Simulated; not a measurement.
## Polymorphs of Cs2S3

Theory: DFT PBE, scalar-relativistic, plane waves, PAW. Settings: cutoff 420 eV, Γ-centred meshes spaced at most about 0.3 Å⁻¹, and about 0.25 Å⁻¹ or finer for metals (2π included), Gaussian smearing. No spin polarisation.

The zero of energy is the elements' standard structures at the same level; no fitted shifts are applied.

All energies are static (0 K, no zero-point motion). The comparison covers the computed candidates alone. Kohn–Sham gaps at this level usually fall short of measured ones. A magnetic state wasn't ruled out in cells without spin, among them Im-3m, P4/mbm, R-3m, P-3m1, Pn-3m. The reference form of S is held partly by dispersion forces, which this level lacks.

Invented guesses and database cells were relaxed alike, and ends that match in structure were merged. ΔE counts from the first row. Coordination counts S atoms around Cs (those within 1.25 times the shortest such distance or 1.15 times the sum of covalent radii; a plus sign parts nearer from farther groups; a slash parts the counts of unlike sites). The ends were matched against large subsets of the Crystallography Open Database and the Materials Project, so a missing match doesn't prove that a structure is unreported.

```tsv
#	reached from	type and space group	atoms	Å³/atom	coordination	ΔE (meV/atom)	gap on mesh (eV)	in databases
1	a cell as deposited in COD	Cmc2_1 (No. 36)	10	36.9	Cs 7/7+1	0	1.37	COD
2	a relaxed cell, shaken at random and relaxed again	Cm (No. 8)	5	38.1	Cs 7/6+2	38	1.24	no match
3	random cell	Amm2 (No. 38)	5	52.6	Cs 4+1/6	93	1.59	no match
4	random cell	Im-3m (No. 229)	10	42.4	Cs 6	151	0.00	no match
5	Th3Ga2 type (P4/mbm)	P4/mbm (No. 127)	10	36.5	Cs 8	408	0.00	no match
6	tetradymite type (R-3m)	R-3m (No. 166)	5	34.3	Cs 3+6	510	0.00	no match
7	A-type sesquioxide type (P-3m1)	P-3m1 (No. 164)	5	35.7	Cs 3+1+3	535	0.00	no match
8	Mg3P2 type (Pn-3m)	Pn-3m (No. 224)	10	47.1	Cs 6	1105	0.00	no match
```

The lowest: Space group Cmc2_1 (No. 36), orthorhombic, a = 7.832 Å, b = 11.199 Å, c = 8.410 Å. Around Cs on its first site lie 7 S at 3.42–3.71 Å, 1 Cs at 4.03 Å and 1 S at 4.16 Å; Cs on its second site is surrounded by 7 S at 3.50–3.75 Å and 1 Cs at 4.03 Å; S on a site of symmetry m is surrounded by 2 S at 2.10 Å and 2 Cs at 3.42–3.50 Å; around S on a site of symmetry 1 lie 1 S at 2.10 Å, 1 S at 3.41 Å and 6 Cs at 3.55–3.75 Å. Its energy over the elements is −0.834 eV/atom. It is a structure that the Crystallography Open Database (COD) lists.

```
Cs S
1.0
     3.91600   -5.59925    0.00000
     3.91600    5.59925    0.00000
     0.00000    0.00000    8.41014
Cs S
4 6
Direct
  0.60582 0.39418 0.03247
  0.39418 0.60582 0.53247
  0.07845 0.92155 0.30286
  0.92155 0.07845 0.80286
  0.30096 0.69904 0.01125
  0.69904 0.30096 0.51125
  0.55893 0.87696 0.14696
  0.44107 0.12304 0.64696
  0.12304 0.44107 0.14696
  0.87696 0.55893 0.64696
```

The second: Space group Cm (No. 8), monoclinic, a = 9.934 Å, b = 7.957 Å, c = 6.034 Å, β = 127.0°. Cs on its first site is surrounded by 1 S at 3.49 Å, 6 S at 3.70–3.83 Å, 4 Cs at 4.13–4.14 Å and 1 S at 4.44 Å; Cs on its second site has 6 S at 3.42–3.52 Å, 4 Cs at 4.13–4.14 Å and 2 S at 4.17 Å; around S on a site of symmetry 1 lie 1 S at 2.10 Å, 1 S at 3.49 Å and 5 Cs at 3.51–3.83 Å; S on a site of symmetry m has 2 S at 2.10 Å, 3 Cs at 3.42–3.49 Å and 3 Cs at 4.44–4.62 Å. Counting S atoms around Cs, the first has Cs 7/7+1 and the second has Cs 7/6+2. The first and the second both hold S–S units of three or more atoms. Cells relaxed within their symmetry can be saddle points.

```
Cs S
1.0
     4.96689   -3.97858    0.00000
     4.96689    3.97858    0.00000
    -3.63515    0.00000    4.81651
Cs S
2 3
Direct
  0.87534 0.87534 0.37789
  0.23085 0.23085 0.23072
  0.50674 0.06835 0.78820
  0.06835 0.50674 0.78820
  0.43495 0.43495 0.93207
```

Some candidate types were left out of the draw beforehand, so a known form may be missing.
